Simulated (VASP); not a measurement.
NiPt: equation of state with LDA

Crystal: NiPt.

```
Pt Ni
1.0
     2.68331    0.00000    0.00000
     0.00000    2.68331    0.00000
     0.00000    0.00000    3.45808
Pt Ni
1 1
Direct
  0.00000 0.00000 0.00000
  0.50000 0.50000 0.50000
```

The cell comes from a database or a generator and needn't be the stable form of this composition.

```json
{"Program": "VASP 6.6.1", "Task": "equation of state", "Functional": "LDA", "Potentials or basis": "VASP PAW LDA potentials, release 64 (Pt, Ni)", "Cutoff": "520 eV", "k mesh": "8 × 8 × 8", "Occupations": "fermi-dirac, width 0.05 eV", "Spin": "collinear spin, ferromagnetic start", "Starting moments": "[0.0, 1.0] μB", "Ladder": "gaps", "Further INCAR settings": "ALGO = Normal; EDIFF = 1e-06"}
```

```json
{
  "Equilibrium volume": "12.45 Å³/atom",
  "Bulk modulus at fixed shape and positions": "277 GPa",
  "Pressure derivative of the bulk modulus": "6.5 (rough: it moves with the points fitted)"
}
```

Energy against volume, from the lowest point:
| volume (Å³/atom) | energy (meV/atom) |
| --- | --- |
| 11.951 | 19.11 |
| 12.200 | 4.60 |
| 12.449 | 0.00 |
| 12.698 | 4.16 |
| 12.947 | 15.65 |

All runs of the series together: 2.3 min on 1 thread of Intel(R) Xeon(R) 6975P-C (Granite Rapids) (shared host).

Caveat: the cell was scaled at fixed shape and fractional positions, which overstates the stiffness of a crystal with free parameters, most of all of layers and chains. The run has no spin-orbit coupling, so splittings on Pt are missing.
